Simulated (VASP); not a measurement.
Crystal: Ta2H.

```
Ta H
1.0
     1.72050   -2.37147    0.00000
     1.72050    2.37147    0.00000
     0.00000    0.00000    4.75857
Ta H
2 1
Direct
  0.00000 0.50000 0.26457
  0.50000 0.00000 0.73543
  0.00000 0.00000 0.00000
```

The cell comes from a database or a generator and needn't be the stable form of this composition.

* Program: VASP 6.6.1
* Task: relaxation of cell and atoms
* Functional: PBE
* Dispersion: D3(BJ)
* Potentials or basis: VASP PAW PBE potentials, release 64 (Ta_pv, H)
* Cutoff: 600 eV
* k mesh: 16 × 16 × 10
* Occupations: gaussian, width 0.1 eV
* Spin: no spin polarisation

At the start: pressure -3.8 GPa; volume 12.94 Å³/atom.

Task: How do energy, volume and symmetry change on relaxing?

Result: Over 10 steps the energy falls by 4.0 meV/atom and the volume is 12.69 Å³/atom (-1.9 %); space group C222 (No. 21, to 0.05 Å).

The path:
| step | energy change (eV) | largest force (eV/Å) | pressure (GPa) | volume (Å³) |
| --- | --- | --- | --- | --- |
| 1 | 0.0000 | 0.0015 | -3.80 | 38.83 |
| 2 | 0.0067 | 0.0665 | 5.97 | 37.13 |
| 3 | -0.0097 | 0.0299 | 0.23 | 38.08 |
| 4 | -0.0116 | 0.0074 | 0.12 | 38.07 |
| 5 | -0.0120 | 0.0099 | 0.04 | 38.07 |
| 6 | -0.0120 | 0.0088 | 0.04 | 38.07 |
| 7 | -0.0120 | 0.0033 | -0.07 | 38.09 |
| 8 | -0.0120 | 0.0010 | -0.05 | 38.09 |
| 9 | -0.0120 | 0.0052 | 0.05 | 38.07 |
| 10 | -0.0120 | 0.0036 | 0.03 | 38.07 |

Final structure:
```cif
data_structure
_symmetry_space_group_name_H-M 'P 1'
_symmetry_Int_Tables_number 1
_cell_length_a 2.9078
_cell_length_b 2.9078
_cell_length_c 4.7604
_cell_angle_alpha 90.000
_cell_angle_beta 90.000
_cell_angle_gamma 108.920
_cell_volume 38.07
loop_
_atom_site_label
_atom_site_type_symbol
_atom_site_fract_x
_atom_site_fract_y
_atom_site_fract_z
_atom_site_occupancy
Ta1 Ta 0.00000 0.50000 0.26418 1
Ta2 Ta 0.50000 0.00000 0.73582 1
H1 H 0.00000 0.00000 0.00000 1
```

Caveat: pairwise dispersion overbinds metals, which lowers pressure and volume.

Run time: the PBE+D3(BJ) cell relaxation behind this (3 atoms in its input) took 12 min of wall time on one MPI rank of Intel Xeon Platinum 8488C (Sapphire Rapids). Launch command: `mpirun -np 1 vasp_std > vasp.out`. The host was shared with other jobs, which can slow a run.
